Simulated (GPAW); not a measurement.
# SmS (Fm-3m) in GPAW: convergence with smearing width (eV)

Aim: find how far smearing width (eV) must go before the results for SmS settle, at PBE. This setting moves, with any that are tied to it; all else stays.

Everything below comes from runs of GPAW 26.7.0. Logs are shortened: lines on timing, memory, paths and dates and some standing lists are left out, and cuts for length are marked. The log counts tension as positive stress, the text compression.

## (1) Starting point

It takes space group Fm-3m (No. 225, cubic). The conventional cell has a = 5.880 Å, b = 5.880 Å, c = 5.880 Å, α = 90.00°, β = 90.00°, γ = 90.00°. Around Sm (site symmetry m-3m) lie 6 S at 2.94 Å. Around S (site symmetry m-3m) lie 6 Sm at 2.94 Å.

## (2) With smearing width (eV) 0.5

Contents of run.py:

```python
from ase import Atoms
from ase.dft.bandgap import bandgap
from ase.io import write
from ase.units import GPa
from gpaw import GPAW, PW

atoms = Atoms(['Sm', 'S'],
              cell=[[0.0, 2.94, 2.94],
                    [2.94, 0.0, 2.94],
                    [2.94, 2.94, 0.0]],
              scaled_positions=[[0.5, 0.5, 0.5],
                                [0.0, 0.0, 0.0]],
              pbc=True)
atoms.set_initial_magnetic_moments([5.0, 0.0])

calc = GPAW(mode=PW(800),
            xc='PBE',
            kpts={'size': (6, 6, 6), 'gamma': True},
            occupations={'name': 'fermi-dirac', 'width': 0.5},
            nbands=24,
            convergence={'density': 1e-05, 'energy': 1e-05},
            maxiter=100,
            txt='gpaw.txt')
atoms.calc = calc
energy = atoms.get_potential_energy()
forces = atoms.get_forces()
stress = atoms.get_stress()
calc.write('gs.gpw')
write('result.traj', atoms)
print(f'Energy: {energy:.6f} eV')
print('Forces (eV/A):')
print(forces.round(4))
print('Stress (GPa):', (stress / GPa).round(3))
print('Moments:', calc.get_magnetic_moments().round(3))
print('Fermi level:', round(calc.get_fermi_level(), 4), 'eV')
print(f'Gap: {bandgap(calc)[0]:.4f} eV, direct: {bandgap(calc, direct=True)[0]:.4f} eV')
```

Potentials or basis: GPAW PAW data sets (gpaw-data 1.2.1), pw.

Started as:

```
> OMP_NUM_THREADS=1 python run.py
```

gpaw.txt:

```text
__  _  _
 | _ |_)|_||  |
 |__||  | ||/\| - 26.7.0

Input parameters:
  mode=PW(ecut=800.0),
  convergence={'density': 1e-05, 'energy': 1e-05},
  kpts=MonkhorstPack(size=(6, 6, 6), gamma=True),
  maxiter=100,
  nbands=24,
  occupations=Occupations(name='fermi-dirac', width=0.5),
  xc=XC(name='PBE')

Diagonalizing LCAO Hamiltonian
Converting LCAO to pw mode

                Sm

       S

Atoms  # Å, Bohr magnetons
|   | symbol |        x |        y |        z |    initial magnetic moments |
|---|--------|----------|----------|----------|-----------------------------|
| 0 |     Sm | 2.940000 | 2.940000 | 2.940000 | ( 0.0000,  0.0000,  5.0000) |
| 1 |      S | 0.000000 | 0.000000 | 0.000000 | ( 0.0000,  0.0000,  0.0000) |

Unit cell  # Å
| periodic |        x |        y |        z |  lengths |    angles |
|----------|----------|----------|----------|----------|-----------|
|      yes | 0.000000 | 2.940000 | 2.940000 | 4.157788 | 60.000000 |
|      yes | 2.940000 | 0.000000 | 2.940000 | 4.157788 | 60.000000 |
|      yes | 2.940000 | 2.940000 | 0.000000 | 4.157788 | 60.000000 |

Number of symmetries: 48
Symmetry operations  # r_c * U_cc + t_c -> r_c
|    | kind |            matrix            |
|----|------|------------------------------|
|  0 |  σ   |  1, 0, 0,  1, 0,-1,  1,-1, 0 |
|  1 |  C2  |  1, 0, 0,  1,-1, 0,  1, 0,-1 |
|  2 |  E   |  1, 0, 0,  0, 1, 0,  0, 0, 1 |
|  3 |  σ   |  1, 0, 0,  0, 0, 1,  0, 1, 0 |
|  4 |  C4  |  1, 0,-1,  1, 0, 0,  1,-1, 0 |
|  5 |  S6  |  1, 0,-1,  1,-1, 0,  1, 0, 0 |
|  6 |  σ   |  1, 0,-1,  0, 1,-1,  0, 0,-1 |
|  7 |  C3  |  1, 0,-1,  0, 0,-1,  0, 1,-1 |
|  8 |  S6  |  1,-1, 0,  1, 0, 0,  1, 0,-1 |
|  9 |  C4  |  1,-1, 0,  1, 0,-1,  1, 0, 0 |
| 10 |  C3  |  1,-1, 0,  0,-1, 1,  0,-1, 0 |
| 11 |  σ   |  1,-1, 0,  0,-1, 0,  0,-1, 1 |
| 12 |  σ   |  0, 1, 0,  1, 0, 0,  0, 0, 1 |
| 13 |  C4  |  0, 1, 0,  0, 1,-1, -1, 1, 0 |
| 14 |  C3  |  0, 1, 0,  0, 0, 1,  1, 0, 0 |
| 15 |  S6  |  0, 1, 0, -1, 1, 0,  0, 1,-1 |
| 16 |  C2  |  0, 1,-1,  1, 0,-1,  0, 0,-1 |
| 17 |  σ   |  0, 1,-1,  0, 1, 0, -1, 1, 0 |
| 18 |  S4  |  0, 1,-1,  0, 0,-1,  1, 0,-1 |
| 19 |  C4  |  0, 1,-1, -1, 1, 0,  0, 1, 0 |
| 20 |  C3  |  0, 0, 1,  1, 0, 0,  0, 1, 0 |
| 21 |  σ   |  0, 0, 1,  0, 1, 0,  1, 0, 0 |
| 22 |  S6  |  0, 0, 1,  0,-1, 1, -1, 0, 1 |
| 23 |  C4  |  0, 0, 1, -1, 0, 1,  0,-1, 1 |
| 24 |  S4  |  0, 0,-1,  1, 0,-1,  0, 1,-1 |
| 25 |  C3  |  0, 0,-1,  0, 1,-1,  1, 0,-1 |
| 26 |  C2  |  0, 0,-1,  0,-1, 0, -1, 0, 0 |
| 27 |  S6  |  0, 0,-1, -1, 0, 0,  0,-1, 0 |
| 28 |  S4  |  0,-1, 1,  1,-1, 0,  0,-1, 0 |
| 29 |  C4  |  0,-1, 1,  0, 0, 1, -1, 0, 1 |
| 30 |  C2  |  0,-1, 1,  0,-1, 0,  1,-1, 0 |
| 31 |  σ   |  0,-1, 1, -1, 0, 1,  0, 0, 1 |
| 32 |  C3  |  0,-1, 0,  1,-1, 0,  0,-1, 1 |
| 33 |  S6  |  0,-1, 0,  0, 0,-1, -1, 0, 0 |
| 34 |  S4  |  0,-1, 0,  0,-1, 1,  1,-1, 0 |
| 35 |  C2  |  0,-1, 0, -1, 0, 0,  0, 0,-1 |
| 36 |  C2  | -1, 1, 0,  0, 1, 0,  0, 1,-1 |
| 37 |  S6  | -1, 1, 0,  0, 1,-1,  0, 1, 0 |
| 38 |  S4  | -1, 1, 0, -1, 0, 1, -1, 0, 0 |
| 39 |  C3  | -1, 1, 0, -1, 0, 0, -1, 0, 1 |
| 40 |  S6  | -1, 0, 1,  0, 0, 1,  0,-1, 1 |
| 41 |  C2  | -1, 0, 1,  0,-1, 1,  0, 0, 1 |
| 42 |  C3  | -1, 0, 1, -1, 1, 0, -1, 0, 0 |
| 43 |  S4  | -1, 0, 1, -1, 0, 0, -1, 1, 0 |
[... 105 lines left out ...]
eigensolver:
  PPCG
  Converge bands: occupied
  niter=2

density mixing:
  MSR1-Mixer
  Pratt-step length: 0.05
  Maximum mixing coefficient: 0.75
  Old densities: 10
  SVD Regularization: 0.005
  Good broyden scale: 1.0
  Trust region scale: 1.0
  Backstep threshold: 4.0
  History deletion threshold: 6.0
  Fourier metric: weight=20.0, sigma=0.015

occupation numbers:
  Fermi-Dirac:
    width: 0.5000  # eV

poisson solver:
  ecut: 6400.0  # eV

xc functional:
  name: PBE with 2 nearest neighbor stencil

convergence criteria:
- Maximum integral of absolute [dens]ity change: 1e-05 electrons / valence electron
- Maximum [total energy] change in last 3 cyles: 1e-05 eV / valence electron
- Maximum integral of absolute [eigenst]ate change: 4e-08 eV^2 / valence electron
maximum number of iterations: 100

SCF iterations
|iter     | |      energy | eigst |  dens |  magmom |
|---------|-|-------------|-------|-------|---------|
|iter:   1| |  -19.711968 | -0.04 |       |  +5.0078|
|iter:   2| |  -16.993541 | -1.08 | -0.58 |  +4.9422|
|iter:   3| |  -16.788206 | -1.74 | -1.13 |  +4.9600|
|iter:   4| |  -16.935261 | -1.95 | -1.16 |  +5.0788|
|iter:   5| |  -16.975164 | -3.34 | -1.14 |  +5.2129|
|iter:   6| |  -16.914529 | -2.60 | -1.23 |  +5.3983|
|iter:   7| |  -16.886840 | -2.62 | -1.57 |  +5.6135|
|iter:   8| |  -16.902852 | -3.64 | -1.80 |  +5.6681|
|iter:   9| |  -16.923380 | -3.54 | -2.06 |  +5.6793|
|iter:  10| |  -16.926100 | -4.96 | -2.81 |  +5.6778|
|iter:  11| |  -16.927125 | -6.06 | -3.27 |  +5.6763|
|iter:  12| |  -16.927107 | -7.55c| -4.30 |  +5.6762|
|iter:  13| |  -16.927125c| -7.52c| -4.54 |  +5.6762|
|iter:  14| |  -16.927128c| -8.52c| -5.24c|  +5.6762|

Converged in 14 steps
Energy contributions relative to reference atoms: (reference = -294595.389615)

Energy contributions:
  Kinetic:          -5.100114
  Coulomb:           2.679329
  Zero:              0.692066
  External:          0.000000
  Xc:              -14.116031
  Entropy:          -2.164755
  Spinorbit:         0.000000
  ----------------------------
  Free energy:     -18.009505
  Extrapolated:    -16.927128

dipole moment: (-18.831523, -18.831523, -18.831523)  # |e|*Ang

Total magnetic moment: (0.000000, 0.000000, 5.676234)

Local magnetic moments
|        x |        y |         z |
|----------|----------|-----------|
| 0.000000 | 0.000000 |  5.392333 |  # Sm   0
| 0.000000 | 0.000000 | -0.047616 |  # S    1

Fermi level: 8.720
Eigenvalues  # (at kpt = [0.000, 0.000, 0.000])
| band index |      eig [eV] | occ [0-1] |      eig [eV] | occ [0-1] |
|------------|---------------|-----------|---------------|-----------|
|          0 |       -31.657 |     1.000 |       -29.111 |     1.000 |
|        ... |               |           |               |           |
|          4 |        -4.918 |     1.000 |        -4.908 |     1.000 |
|          5 |         5.804 |     0.997 |         5.999 |     0.996 |
|          6 |         5.804 |     0.997 |         5.999 |     0.996 |
|          7 |         5.804 |     0.997 |         5.999 |     0.996 |
|          8 |         7.877 |     0.844 |        10.204 |     0.049 |
|          9 |         8.059 |     0.790 |        10.204 |     0.049 |
|         10 |         8.059 |     0.790 |        10.204 |     0.049 |
|         11 |         8.059 |     0.790 |        10.257 |     0.044 |
|         12 |         8.455 |     0.629 |        11.113 |     0.008 |
|         13 |         8.455 |     0.629 |        11.113 |     0.008 |
|         14 |         8.455 |     0.629 |        11.481 |     0.004 |
|         15 |         9.587 |     0.150 |        11.937 |     0.002 |
|         16 |         9.587 |     0.150 |        11.937 |     0.002 |
|         17 |         9.587 |     0.150 |        11.937 |     0.002 |
|         18 |         9.801 |     0.103 |        12.144 |     0.001 |
|        ... |               |           |               |           |
|         23 |        21.487 |     0.000 |        22.092 |     0.000 |

No gap
No difference between direct/indirect transitions

Forces  # eV/Ang
|        x |        y |       z |
|----------|----------|---------|
|  0.00000 | -0.00000 | 0.00000 |  # Sm   0
| -0.00000 |  0.00000 | 0.00000 |  # S    1

Stress tensor  # eV/Ang^3
|        x |        y |        z |
|----------|----------|----------|
| 0.007663 | 0.000000 | 0.000000 |
| 0.000000 | 0.007663 | 0.000000 |
| 0.000000 | 0.000000 | 0.007663 |

# Writing to gs.gpw (mode='')
```

stdout:

```text
Energy: -16.927128 eV
Forces (eV/A):
[[ 0. -0.  0.]
 [-0.  0.  0.]]
Stress (GPa): [1.228 1.228 1.228 0.    0.    0.   ]
Moments: [ 5.392 -0.048]
Fermi level: 8.7198 eV
Gap: 0.0000 eV, direct: 0.0000 eV
```

It took 54 s on 1 thread of AMD EPYC 7R43 (Zen 3), shared host; peak memory 0.24 GiB.

Results:

* Free energy: -18.0095 eV
* Pressure: -1.2 GPa
* Band gap on the k mesh: none (metal or under the smearing width)
* Net moment: 5.68 μB per cell
* Site moments: Sm +5.39; S -0.05 μB

## (3) With smearing width (eV) 0.3

run.py, as its differences from that of step 2:

```diff
@@ -18,3 +18,3 @@
             kpts={'size': (6, 6, 6), 'gamma': True},
-            occupations={'name': 'fermi-dirac', 'width': 0.5},
+            occupations={'name': 'fermi-dirac', 'width': 0.3},
             nbands=24,
```

Potentials or basis: GPAW PAW data sets (gpaw-data 1.2.1), pw.

Started as:

```
> OMP_NUM_THREADS=1 python run.py
```

Run time: 53 s. Hardware: 1 thread of AMD EPYC 7R43 (Zen 3), shared host; peak memory 0.24 GiB.

Results:

```yaml
Free_energy: -17.2256 eV
Pressure: -1.1 GPa
Band_gap_on_the_k_mesh: none (metal or under the smearing width)
Net_moment: 5.82 μB per cell
Site_moments: Sm +5.48; S -0.05 μB
```

## (4) With smearing width (eV) 0.2

run.py, as its differences from that of step 3:

```diff
@@ -18,3 +18,3 @@
             kpts={'size': (6, 6, 6), 'gamma': True},
-            occupations={'name': 'fermi-dirac', 'width': 0.3},
+            occupations={'name': 'fermi-dirac', 'width': 0.2},
             nbands=24,
```

Started as:

```
> OMP_NUM_THREADS=1 python run.py
```

It took 54 s on 1 thread of AMD EPYC 7R43 (Zen 3), shared host; peak memory 0.24 GiB.

The run converged. Its results:

| Item | Value |
| --- | --- |
| Free energy | -16.8858 eV |
| Pressure | -1.1 GPa |
| Band gap on the k mesh | none (metal or under the smearing width) |
| Net moment | 5.88 μB per cell |
| Site moments | Sm +5.51; S -0.06 μB |

## (5) With smearing width (eV) 0.15

run.py, as its differences from that of step 4:

```diff
@@ -18,3 +18,3 @@
             kpts={'size': (6, 6, 6), 'gamma': True},
-            occupations={'name': 'fermi-dirac', 'width': 0.2},
+            occupations={'name': 'fermi-dirac', 'width': 0.15},
             nbands=24,
```

Started as:

```
> OMP_NUM_THREADS=1 python run.py
```

Wall time 53 s (1 thread of AMD EPYC 7R43 (Zen 3), shared host); peak memory 0.23 GiB.

The run converged. Its results:

```
Free energy            : -16.7302 eV
Pressure               : -1.2 GPa
Band gap on the k mesh : none (metal or under the smearing width)
Net moment             : 5.91 μB per cell
Site moments           : Sm +5.52; S -0.06 μB
```

## (6) With smearing width (eV) 0.1

run.py, as its differences from that of step 5:

```diff
@@ -18,3 +18,3 @@
             kpts={'size': (6, 6, 6), 'gamma': True},
-            occupations={'name': 'fermi-dirac', 'width': 0.15},
+            occupations={'name': 'fermi-dirac', 'width': 0.1},
             nbands=24,
```

Potentials or basis: GPAW PAW data sets (gpaw-data 1.2.1), pw.

Started as:

```
> OMP_NUM_THREADS=1 python run.py
```

Wall time 53 s (1 thread of AMD EPYC 7R43 (Zen 3), shared host); peak memory 0.24 GiB.

It converged, with:

| Item | Value |
| --- | --- |
| Free energy | -16.5876 eV |
| Pressure | -1.3 GPa |
| Band gap on the k mesh | none (metal or under the smearing width) |
| Net moment | 5.93 μB per cell |
| Site moments | Sm +5.53; S -0.06 μB |

## (7) With smearing width (eV) 0.05

run.py, as its differences from that of step 6:

```diff
@@ -18,3 +18,3 @@
             kpts={'size': (6, 6, 6), 'gamma': True},
-            occupations={'name': 'fermi-dirac', 'width': 0.1},
+            occupations={'name': 'fermi-dirac', 'width': 0.05},
             nbands=24,
```

Started as:

```
> OMP_NUM_THREADS=1 python run.py
```

Wall time 55 s (1 thread of AMD EPYC 7R43 (Zen 3), shared host); peak memory 0.23 GiB.

The run converged. Its results:

```yaml
Free_energy: -16.4662 eV
Pressure: -1.5 GPa
Band_gap_on_the_k_mesh: none (metal or under the smearing width)
Net_moment: 5.95 μB per cell
Site_moments: Sm +5.54; S -0.07 μB
```

## (8) With smearing width (eV) 0.025

run.py, as its differences from that of step 7:

```diff
@@ -18,3 +18,3 @@
             kpts={'size': (6, 6, 6), 'gamma': True},
-            occupations={'name': 'fermi-dirac', 'width': 0.05},
+            occupations={'name': 'fermi-dirac', 'width': 0.025},
             nbands=24,
```

Started as:

```
> OMP_NUM_THREADS=1 python run.py
```

Run time: 56 s. Hardware: 1 thread of AMD EPYC 7R43 (Zen 3), shared host; peak memory 0.23 GiB.

The run converged. Its results:

```
Free energy            : -16.4224 eV
Pressure               : -1.6 GPa
Band gap on the k mesh : none (metal or under the smearing width)
Net moment             : 5.96 μB per cell
Site moments           : Sm +5.54; S -0.07 μB
```

## (9) With smearing width (eV) 0.01

run.py, as its differences from that of step 8:

```diff
@@ -18,3 +18,3 @@
             kpts={'size': (6, 6, 6), 'gamma': True},
-            occupations={'name': 'fermi-dirac', 'width': 0.025},
+            occupations={'name': 'fermi-dirac', 'width': 0.01},
             nbands=24,
```

Potentials or basis: GPAW PAW data sets (gpaw-data 1.2.1), pw.

Started as:

```
> OMP_NUM_THREADS=1 python run.py
```

It took 59 s on 1 thread of AMD EPYC 7R43 (Zen 3), shared host; peak memory 0.24 GiB.

It converged, with:

```
Free energy            : -16.4068 eV
Pressure               : -1.6 GPa
Band gap on the k mesh : none (metal or under the smearing width)
Net moment             : 5.97 μB per cell
Site moments           : Sm +5.55; S -0.07 μB
```

## (10) The series at a glance

```tsv
smearing width (eV)	energy less the tightest run, at zero smearing (meV/atom)	pressure (GPa)	largest site moment (μB)	SCF cycles	CPU time (s)	peak memory (GiB)
0.5	-261.95	-1.23	5.39	14	54	0.24
0.3	-143.59	-1.13	5.48	14	53	0.24
0.2	-80.41	-1.12	5.51	14	54	0.24
0.15	-51.10	-1.16	5.52	14	53	0.23
0.1	-25.01	-1.26	5.53	14	53	0.24
0.05	-5.60	-1.48	5.54	14	55	0.23
0.025	-1.12	-1.59	5.54	15	56	0.23
0.01	0.00	-1.62	5.55	16	59	0.24
```

Against the tightest run, the pressure stays within 0.1 GPa from 0.025 on; the largest site moment stays within 0.02 μB from 0.1 on. Not settled before the last step: the energy (to 1 meV/atom). Narrower smearing needs a denser k mesh, so at a fixed mesh the narrowest width isn't the most accurate. The tightest run that finished is the yardstick and may itself not be fully converged.

Caveats: one-centre terms of the f shell are cut off; the magnetic or orbital state may not be the lowest; spin-orbit coupling is left out, which moves the levels of the heavy elements; without U or exact exchange the f levels are misplaced, which can close gaps and shift moments and volumes.
